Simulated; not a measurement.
The system is SnAu (Yuanjiangite).

```
CELL_PARAMETERS angstrom
4.31400 0.00000 0.00000
-2.15700 3.73603 0.00000
0.00000 0.00000 5.51200
ATOMIC_POSITIONS crystal
Au 0.00000 0.00000 0.50000
Au 0.00000 0.00000 0.00000
Sn 0.66667 0.33333 0.75000
Sn 0.33333 0.66667 0.25000
```

```yaml
Program: an electronic-structure code
Task: relaxation of cell and atoms
Functional: r2SCAN
Potentials_or_basis: built-in PAW
Cutoff: "500 eV (not typed: the program's choice for these potentials)"
k_mesh: 7 × 7 × 5
Occupations: fermi-dirac, width 0.05 eV
Spin: no spin polarisation
```

At the start: volume 22.21 Å³/atom.

Task: How do energy, volume and symmetry change on relaxing?

Result: It ends after 4 steps and the volume is 23.01 Å³/atom (+3.6 %); space group P6_3/mmc (No. 194, to 0.05 Å).

The path:
```csv
step,energy change (eV),largest force (eV/Å),volume (Å³)
1,0.0000,0.0000,88.84
2,-0.0345,0.0000,92.05
3,-0.0345,0.0000,92.05
4,-0.0353,0.0000,92.05
```

Final structure:
```yaml
crystal:
  lattice:
    - [4.34896, 0.00000, 0.00000]
    - [-2.17448, 3.76631, 0.00000]
    - [0.00000, 0.00000, 5.61988]
  atoms:
    - { symbol: Au, position: [0.00000, 0.00000, 0.50000] }
    - { symbol: Au, position: [0.00000, 0.00000, 0.00000] }
    - { symbol: Sn, position: [0.66667, 0.33333, 0.75000] }
    - { symbol: Sn, position: [0.33333, 0.66667, 0.25000] }
```

Caveat: the plane-wave basis is chosen anew once the cell has moved, so the energies of steps on either side of that aren't comparable; the PAW data sets come from PBE, with cores solved anew for the run's functional, which leaves a small shift of forces and pressure.

Timing: the r2SCAN cell relaxation behind this (4 atoms in its input) needed 29 s of wall time on 2 threads of Arm Neoverse V2, with a peak memory of 0.62 GiB. Launch command: `dft run input.yaml --threads 2 --pin off --max-ram 5632MiB --backend cpu --events-out ev --progress --plain --runs-dir out`. The host was shared, and the program was a development build.
